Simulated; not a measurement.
Runs of the program on NiO2. It takes space group P-3m1 (No. 164, trigonal). Conventional cell: a = 2.799 Å, b = 2.799 Å, c = 4.618 Å, α = 90.00°, β = 90.00°, γ = 120.00°. Around Ni (site symmetry -3m) lie 6 O at 1.88 Å. O (site symmetry 3m) has 3 Ni at 1.88 Å as nearest neighbours. The cell comes from a database or a generator and needn't be the stable form of this composition.

```tsv
task	level	cell	smearing	points for each segment of the path	gap on the mesh (eV)	pressure (GPa)	moment (μB)	relaxed volume (Å³/atom)	largest force (eV/Å)
band structure	RPBE	as given	fermi-dirac 0.05 eV	14	(b)	8.0	0.00	-	0.21
relaxation of cell and atoms	PBEsol	relaxed	fermi-dirac 0.05 eV	-	1.02	0.0	0.00	10.93	-
single point	PBE	as given	gaussian 0.011 eV	-	0.96	2.9	0.00	-	0.04
relaxation of cell and atoms	PBEsol+D4	relaxed	fermi-dirac 0.05 eV	-	0.80	0.0	0.00	9.68	-
relaxation of cell and atoms	RPBE+D4	relaxed	fermi-dirac 0.05 eV	-	0.82	0.0	0.00	9.83	-
band structure	PBE	as given	fermi-dirac 0.05 eV	14	0.96	2.9	0.00	-	0.04
relaxation of cell and atoms	PBE+D4	relaxed	fermi-dirac 0.05 eV	-	0.84	0.0	0.00	(a)	-
relaxation of cell and atoms	RPBE	relaxed	fermi-dirac 0.05 eV	-	1.19	0.0	0.00	(c)	-
```

Alike in all rows: potentials or basis built-in PAW; spin collinear, ferromagnetic start; k mesh 11 × 11 × 6; cutoff (eV) 420.

Problem. Estimate the missing entries.

Solution. (a) 10.00; (b) 1.01; (c) 13.42.

Caveats: the starting moments weren't kept; odd divisions of the mesh miss points on the zone boundary, where band edges often lie, so the gap on the mesh can be too wide (some runs); the PAW data sets come from PBE, with cores solved anew for the run's functional, which leaves a small shift of forces and pressure (some runs); the plane-wave basis is chosen anew once the cell has moved, so the energies of steps on either side of that aren't comparable (some runs); the volume moved by over 15 % (some runs).

A k mesh can miss the band edges.

Run times: 8 timed runs behind this (inputs of 3 atoms) needed 9.7 s to 6.3 min of wall time each (median 95 s), on 2 threads of Intel Xeon at 2.5 GHz (Skylake/Cascade Lake). Among them: PBE single point, 9.7 s; PBE band structure, 15 s; PBEsol+D4 cell relaxation, 95 s; RPBE+D4 cell relaxation, 95 s; PBEsol cell relaxation, 2.8 min; RPBE cell relaxation, 6.3 min. Launch command: `dft run input.yaml --threads 2 --pin off --max-ram 5632MiB --backend cpu --events-out ev --progress --plain --runs-dir out`. Each time covers all that its run computed. The hosts were shared, so the times are rough. The program was a development build.
